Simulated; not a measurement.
The system is ScF3.

```xyz
4
Lattice="4.0125 0.0000 0.0000 0.0000 4.0125 0.0000 0.0000 0.0000 4.0125" Properties=species:S:1:pos:R:3 pbc="T T T"
Sc    0.0000    0.0000    0.0000
F     0.0000    0.0000    2.0062
F     0.0000    2.0062    0.0000
F     2.0062    0.0000    0.0000
```

* Program: an electronic-structure code
* Task: relaxation of cell and atoms
* Functional: RPBE
* Dispersion: D3(BJ)
* Potentials or basis: built-in PAW
* Cutoff: 420 eV (not typed: the program's choice for these potentials)
* k mesh: 7 × 7 × 7
* Occupations: fermi-dirac, width 0.05 eV
* Spin: no spin polarisation

At the start: volume 16.15 Å³/atom.

**Question.** Where does the relaxation end?

**Answer.** It ends after 6 steps and the volume is 16.64 Å³/atom (+3.0 %); space group Pm-3m (No. 221, to 0.05 Å).

Step by step:
| step | energy change (eV) | largest force (eV/Å) | volume (Å³) |
| --- | --- | --- | --- |
| 1 | 0.0000 | 0.0000 | 64.60 |
| 2 | -0.0107 | 0.0000 | 65.84 |
| 3 | -0.0107 | 0.0000 | 66.40 |
| 4 | -0.0168 | 0.0000 | 66.40 |
| 5 | -0.0164 | 0.0000 | 66.56 |
| 6 | -0.0171 | 0.0000 | 66.56 |

Final structure:
```
Sc F
1.0
     4.05257    0.00000    0.00000
     0.00000    4.05257    0.00000
     0.00000    0.00000    4.05257
Sc F
1 3
Direct
  0.00000 0.00000 0.00000
  0.00000 0.00000 0.50000
  0.00000 0.50000 0.00000
  0.50000 0.00000 0.00000
```

Caveat: the plane-wave basis is chosen anew once the cell has moved, so the energies of steps on either side of that aren't comparable; the pressure holds a Pulay correction of +0.5 GPa for the finite cutoff; the PAW data sets come from PBE, with cores solved anew for the run's functional, which leaves a small shift of forces and pressure.

The RPBE+D3(BJ) cell relaxation behind this (4 atoms in its input) needed 3.6 s (wall time) on 2 threads of AMD EPYC 7R43 (Zen 3), with a peak memory of 0.4 GiB. Launch command: `dft run input.yaml --threads 2 --pin off --max-ram 5120MiB --backend cpu --events-out ev --progress --plain --runs-dir out`. The host was shared, so the time is rough. The program was a development build.
